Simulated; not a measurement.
This script for densities of the highest filled and lowest empty bands of CuAgS, space group Cmcm with the Python package of the program (0.2.0) holds a mistake.

Script `partial_cuags.py`:
```python
"""Densities of the top valence and bottom conduction bands of CuAgS."""

import itertools

import dft as az
import numpy as np


def main() -> None:
    lattice = az.Lattice.of(
        (2.03, -3.33, 0.0),
        (2.03, 3.33, 0.0),
        (0.0, 0.0, 7.99),
    )
    sites = [
        ("Cu", (0.54, 0.46, 0.25)),
        ("Cu", (0.46, 0.54, 0.75)),
        ("Ag", (0.0, 0.0, 0.0)),
        ("Ag", (0.0, 0.0, 0.5)),
        ("S", (0.2, 0.8, 0.25)),
        ("S", (0.8, 0.2, 0.75)),
    ]
    xtal = az.Crystal(lattice=lattice)
    for symbol, position in sites:
        xtal = xtal.atom(symbol, position)

    base = (
        xtal
        .kpoints(5, 5, 2)
        .pseudopotentials("paw")
        .basis(450)
        .functional("pbe")
        .occupations("fixed")
        .band_densities([("v1", "v1"), ("c1", "c1")])
    )
    def show(event):
        row = event["data"]
        if event["event"] == "scf_iter" and row.get("harris_foulkes_ev") is not None:
            print(f"  iteration {row['iter']:3d}  Harris-Foulkes {row['harris_foulkes_ev']:.5f} eV  residual {row['dr2_ev']:.2e}")


    outcome = base.session().plan().execute(on_event=show)
    report = outcome.report
    # share of each window within a sphere about each atom, summed on the grid
    cell = np.asarray(outcome.lattice.cell_ang)
    for names, window in zip([("v1", "v1"), ("c1", "c1")], outcome.band_densities().windows):
        density = window.outcome.density
        rho = density.channels[0].density_e_per_ang3
        axes = density.fft_grid_basis @ cell
        points = np.stack(np.meshgrid(*(np.arange(n) / n for n in rho.shape), indexing="ij"), axis=-1)
        print("bands", names, "electrons", np.round(window.outcome.n_electrons, 3), "peak", round(float(rho.max()), 3), "e/A^3")
        for index, site in enumerate(outcome.lattice.sites):
            offset = points - np.asarray(site.position_ang) @ np.linalg.inv(axes)
            offset -= np.round(offset)
            distance = np.min([np.linalg.norm((offset + image) @ axes, axis=-1) for image in itertools.product((-1, 0, 1), repeat=3)], axis=0)
            print(f"   {index} {site.symbol:2s} {100 * rho[distance < 1.2].sum() / rho.sum():5.1f} % within 1.2 A")


if __name__ == "__main__":
    main()
```

```console
$ python partial_cuags.py
Traceback (most recent call last):
  File "partial_cuags.py", line 60, in <module>
    main()
    ~~~~^^
  File "partial_cuags.py", line 29, in main
    .kpoints(5, 5, 2)
     ^^^^^^^
AttributeError: 'Crystal' object has no attribute 'kpoints'
```

Why does it end like this?

The fault: settings are called on the crystal, without .calculation(). The correction:

```diff
--- before
+++ after
@@ -27,3 +27,3 @@
     base = (
-        xtal
+        xtal.calculation()
         .kpoints(5, 5, 2)
```

With that change:

Output of `python partial_cuags.py`:
```text
  iteration   1  Harris-Foulkes -30236.14441 eV  residual 9.20e-03
  iteration   2  Harris-Foulkes -30236.14411 eV  residual 3.15e-03
  iteration   3  Harris-Foulkes -30236.14332 eV  residual 1.34e-03
  iteration   4  Harris-Foulkes -30236.14325 eV  residual 1.22e-04
  iteration   5  Harris-Foulkes -30236.14328 eV  residual 1.31e-05
  iteration   6  Harris-Foulkes -30236.14325 eV  residual 1.37e-06
  iteration   7  Harris-Foulkes -30236.14325 eV  residual 5.09e-07
  iteration   8  Harris-Foulkes -30236.14325 eV  residual 6.00e-08
bands ('v1', 'v1') electrons [2.] peak 1.928 e/A^3
   0 Cu  25.5 % within 1.2 A
   1 Cu  25.5 % within 1.2 A
   2 Ag   7.8 % within 1.2 A
   3 Ag   7.8 % within 1.2 A
   4 S   10.8 % within 1.2 A
   5 S   10.8 % within 1.2 A
bands ('c1', 'c1') electrons [2.] peak 0.411 e/A^3
   0 Cu   8.3 % within 1.2 A
   1 Cu   8.3 % within 1.2 A
   2 Ag   8.6 % within 1.2 A
   3 Ag   8.6 % within 1.2 A
   4 S   11.0 % within 1.2 A
   5 S   11.0 % within 1.2 A
```

Notes:
- Absolute energies stand on the zero of these potentials, so only differences at equal settings mean something. A total without «per atom» is that of the cell as typed.
- The run is spin-unpolarised.
- The structure is a deposited one; some such entries were measured under pressure or heat, so a shift against it needn't be the functional's error alone.
- The windows are summed over all k-points with every state counted as full, the empty ones too; where a window cuts a degenerate level its bands share the weight. Values near the nuclei depend on the potentials. Spheres that overlap count density twice, so shares are no populations.
- Finished in 6.6 s on 1 thread of Arm Neoverse V2, with other jobs on the host, peak memory 0.47 GiB.

(Lines on the test bed's own set-up are left out of the output.)
